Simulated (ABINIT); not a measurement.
Crystal: SnS2 (Berndtite-2T).

```
Sn S
1.0
     3.63900    0.00000    0.00000
    -1.81950    3.15147    0.00000
     0.00000    0.00000    5.86800
Sn S
1 2
Direct
  0.00000 0.00000 0.00000
  0.66667 0.33333 0.75000
  0.33333 0.66667 0.25000
```

Base run:

- Program: ABINIT 10.8.3 (patched build)
- Functional: SOGGA
- Potentials or basis: JTH PAW PBE v2.0 sp
- Cutoff: 544 eV
- k mesh: 8 × 8 × 5
- Occupations: fermi-dirac, width 0.05 eV
- Spin: no spin polarisation

Its results: band gap on the k mesh 1.33 eV, indirect (least direct gap 1.85 eV); largest force 0.137 eV/Å.

**Question.** After a change of settings the same cell gave: band gap on the k mesh 1.56 eV, indirect (least direct gap 2.09 eV); largest force 0.098 eV/Å. Which change was it?
A. functional from SOGGA to LDA-PZ; potentials or basis from JTH PAW PBE v2.0 sp to JTH PAW LDA v2.0; valence electrons from 16 to 26
B. functional from SOGGA to OLYP
C. functional from SOGGA to BP86
D. functional from SOGGA to WC; potentials or basis from JTH PAW PBE v2.0 sp to JTH PAW PBE v2.0; valence electrons from 16 to 26

**Answer.** B.

Caveats: the PAW data sets were made with another functional, which shifts forces and pressure a little; spin-orbit coupling is left out, which moves the levels of the heavy elements; this set keeps more shells in the core, which shifts pressures and gaps; an odd mesh through Γ misses points on the zone boundary, where band edges often lie.

Time and hardware: 13 timed runs behind this (inputs of 3 atoms) took 56 s to 2.3 min of wall time each (median 99 s), on one thread of Arm Neoverse V1 or Arm Neoverse V2. Among them: BP86 band structure, 57 s; LDA band structure, 61 s; OLYP band structure, 62 s; LDA-PZ band structure, 87 s; PBE band structure, 99 s; WC band structure, 1.7 min. Launch command: `abinit run.abi > log 2>&1`. Each time covers all that its run computed. The hosts were shared, so the times are rough.
